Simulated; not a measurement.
TbAu:

```
Au Tb
1.0
     3.57600    0.00000    0.00000
     0.00000    3.57600    0.00000
     0.00000    0.00000    3.57600
Au Tb
1 1
Direct
  0.00000 0.00000 0.00000
  0.50000 0.50000 0.50000
```

Alike in all runs: program unnamed; functional PBE; potentials or basis built-in PAW; cutoff 420 eV (not typed: the program's choice for these potentials); k mesh 6 × 6 × 6; occupations fermi-dirac, width 0.05 eV.

Problem. Only the start or the spin constraint differs. Which run ends lowest in energy?
A. collinear spin, ferromagnetic start of up to 1.5 μB; fixed moment 1.5
B. collinear spin, ferromagnetic start of up to 6 μB; fixed moment 6
C. collinear spin, ferromagnetic start of up to 7.5 μB; fixed moment 7.5
D. collinear spin, ferromagnetic start of up to 3 μB; fixed moment 3
E. collinear spin, ferromagnetic start of up to 4.5 μB; fixed moment 4.5
F. collinear spin, ferromagnetic start of up to 9 μB; fixed moment 9

Solution. B.

```tsv
start	free energy over the lowest (meV/atom)	net moment (μB)	site or absolute moments (μB)	gap
collinear spin, ferromagnetic start of up to 9 μB; fixed moment 9	1158.3	9.00	Au +0.49; Tb +7.31	-
collinear spin, ferromagnetic start of up to 4.5 μB; fixed moment 4.5	250.6	4.50	Au -0.27; Tb +5.30	-
collinear spin, program default start; fixed moment 0	2647.3	0.00	-	-
collinear spin, ferromagnetic start of up to 6 μB; fixed moment 6	0.0	6.00	Au +0.03; Tb +5.84	-
collinear spin, ferromagnetic start of up to 7.5 μB; fixed moment 7.5	316.4	7.50	Au +0.26; Tb +6.52	-
collinear spin, ferromagnetic start of up to 3 μB; fixed moment 3	1111.1	3.00	Au -0.28; Tb +3.91	-
collinear spin, ferromagnetic start of up to 1.5 μB; fixed moment 1.5	1751.1	1.50	Au -0.22; Tb +2.20	-
collinear spin, ferromagnetic start of up to 12 μB; fixed moment 12	5135.2	12.00	Au +1.36; Tb +8.69	-
```

All polarised runs hold their moment fixed, so the table maps the energy against it. A still lower state may exist.

Caveats: the magnetic or orbital state may not be the lowest; the total moment is fixed, so each spin has its own Fermi level; without U or exact exchange the f levels are misplaced, which can close gaps and shift moments and volumes.

Time and hardware: 8 timed runs behind this (PBE single point; inputs of 2 atoms) needed 1.9 to 3.4 s of wall time each (median 2.2 s), on 2 threads of Arm Neoverse V2. Launch command: `dft run input.yaml --threads 2 --pin off --max-ram 5632MiB --backend cpu --events-out ev --progress --plain --runs-dir out`. The hosts were shared with other jobs. The program was a development build.
